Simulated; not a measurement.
Here is a calculation.

input.yaml

```yaml
crystal:
  lattice:
    - [3.947544, 0.0, 0.0]
    - [0.0, 3.947544, 0.0]
    - [0.0, 0.0, 3.947544]
  atoms:
    - { symbol: Pb, position: [0.0, 0.0, 0.0] }
    - { symbol: Fe, position: [0.5, 0.5, 0.5], spin: 3.0 }
    - { symbol: O, position: [0.0, 0.5, 0.5] }
    - { symbol: O, position: [0.5, 0.0, 0.5] }
    - { symbol: O, position: [0.5, 0.5, 0.0] }
hamiltonian:
  xc: pbesol
  pseudopotentials: { kind: paw }
magnetization:
  spin_polarized: true
kpoints:
  mp_grid: { grid: [7, 7, 7] }
scf:
  occupations: { method: fermi_dirac, width: 0.05 }
output:
  forces: true
  stress: true
  eigenvalues: true
  write_density: true
  write_potential: true
  elf: true
  volumetric_format: npy
relax:
  f_tol: 0.01
  max_steps: 40
  cell: { stress_tol: 0.05 }
```

Potentials or basis: built-in PAW.

The run is started by

```console
$ dft run input.yaml --threads 2 --pin off --max-ram 5632MiB --backend cpu --events-out ev --progress --plain --runs-dir out
```

What does it give for the relaxed cell?

a = 3.813 Å, b = 3.813 Å, c = 3.813 Å, α = 90.00°, β = 90.00°, γ = 90.00°.

Predict the net moment.

3.23 μB per cell.

Estimate the space group after relaxing (to 0.05 Å).

Pm-3m (No. 221).

Final structure:
```
Pb Fe O
1.0
     3.81258    0.00000    0.00000
     0.00000    3.81258    0.00000
     0.00000    0.00000    3.81258
Pb Fe O
1 1 3
Cartesian
  0.0000 0.0000 0.0000
  1.9063 1.9063 1.9063
  0.0000 1.9063 1.9063
  1.9063 0.0000 1.9063
  1.9063 1.9063 0.0000
```

Caveat: a cell with one magnetic atom can't hold antiferromagnetic order, which such compounds often take; semilocal functionals often make such compounds metallic where correlation or magnetic order opens a gap, which also shifts bond lengths. Spin-orbit coupling is left out, which matters for the levels of Pb.
